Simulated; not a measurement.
How far is PAW off for CaF$_{2}$?

```yaml
crystal:
  lattice:
    - [0.00000, 2.73125, 2.81319]
    - [2.73125, 0.00000, 2.81319]
    - [2.73125, 2.73125, 0.00000]
  atoms:
    - { symbol: Ca, position: [0.00000, 0.00000, 0.00000] }
    - { symbol: F, position: [0.25000, 0.25000, 0.25000] }
    - { symbol: F, position: [0.75000, 0.75000, 0.75000] }
```

Atoms are numbered in the order listed.

Conventional cell: a = 3.863 Å, b = 3.863 Å, c = 5.626 Å, α = 90.00°, β = 90.00°, γ = 90.00°. Ca (atom 1) has 8 F at 2.39 Å as nearest neighbours. F (atom 2) is surrounded by 4 Ca at 2.39 Å and 4 F at 2.73 Å.

The cell is COD entry 5000222, as deposited and not checked against the literature; nothing was relaxed. The listed cell was then made from it by scaling, straining or moving an atom.

All numbers are computed: DFT, PBE, PAW with the program's default frozen-core files, scalar-relativistic; DFT, PBE, all-electron PAW with datasets made for the crystal, scalar-relativistic; DFT, PBE, all-electron LAPW, scalar-relativistic.

For PAW: a Γ-centred 8×8×8 k mesh, Fermi–Dirac smearing of 0.02 eV, cutoff 420 eV, no spin polarisation. The crystal-made all-electron datasets (AE datasets) take a cutoff of 300 eV at this cell. LAPW targets a basis error of 1 meV/atom. The runs share mesh, smearing and spin set-up. Plane-wave (PAW) pressures include the program's estimate of the Pulay term.

Stress and pressure are positive in compression.

```csv
quantity,PAW,AE datasets,LAPW
pressure (GPa),-0.23,-0.26,-0.26
stress xx (GPa),0.90,0.87,0.87
stress zz (GPa),-2.50,-2.52,-2.52
band gap (eV),7.050,7.042,7.043
field gradient Vzz at Ca1 (10²¹ V/m²),-0.43,-0.43,–
field gradient Vzz at F2 (10²¹ V/m²),0.66,0.65,–
```

PAW's pressure differs from the LAPW value by +0.03 GPa.

Timing: 3 timed runs behind this (inputs of 3 atoms) took 3.6 to 15 s of wall time each, on one thread of Arm Neoverse V1. Launch command: `dft run input.yaml --threads 1 --pin off --max-ram 4096MiB --backend cpu --events-out ev --progress --plain --runs-dir out`. The hosts were shared, and the program was a development build.
